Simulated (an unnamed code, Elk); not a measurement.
## Spin–orbit splittings in CaO

```
CELL_PARAMETERS angstrom
0.00000 2.44900 2.44900
2.44900 0.00000 2.44900
2.44900 2.44900 0.00000
ATOMIC_POSITIONS crystal
Ca 0.00000 0.00000 0.00000
O 0.50000 0.50000 0.50000
```

Atom numbers follow the list: Ca1, O2.

The geometry is COD entry 9006719, unchecked; take it as a test cell. It was measured hot, at 1427 K.

Methods: DFT, PBE, all-electron APW+lo, Dirac cores, scalar-relativistic bands (Elk 11.2.3 with local patches); DFT, PBE, all-electron APW+lo, Dirac cores, scalar-relativistic bands with second-variational spin-orbit coupling (Elk 11.2.3 with local patches).

Settings: a Γ-centred 10×10×10 k mesh, Fermi–Dirac smearing of 0.0272 eV, R·Kmax = 8 on the mean sphere radius, lmax = 10, no spin polarisation; local orbitals for empty d or f shells were added to the species files; the unnamed code's LAPW agrees with Elk's plain run of this crystal within 0.15 eV in the gap (where the two part, Elk's levels and gaps are left out).

Levels between -8 and 5 eV, each run counted from its own valence-band top. Scalar levels are listed once for both spins; with the coupling every spinor state is counted. Levels near the edges of the range can cross them.

(1) At Γ (0.000, 0.000, 0.000) the scalar-relativistic levels are 0.00 (×3), 4.29. What are they with spin–orbit coupling?

(2) At W (0.500, 0.250, 0.750) the scalar-relativistic levels are -1.19, -1.05 (×2). What are they with spin–orbit coupling?

(3) Without the coupling the gap is 3.67 eV, indirect from Γ to X (0.5, 0, 0.5). And with it?

Answers

(1) -0.04 (×2), 0.00 (×4), 4.28 (×2).

(2) -1.21 (×2), -1.07 (×2), -1.06 (×2).

(3) 3.66 eV, indirect from Γ to X (0.5, 0, 0.5).

Wall time of the runs with 2 atoms in the input: unnamed code, 3.4 s on one thread (processor not recorded). Each time covers all that its run computed. Some hosts were shared, and the unnamed code was a development build.
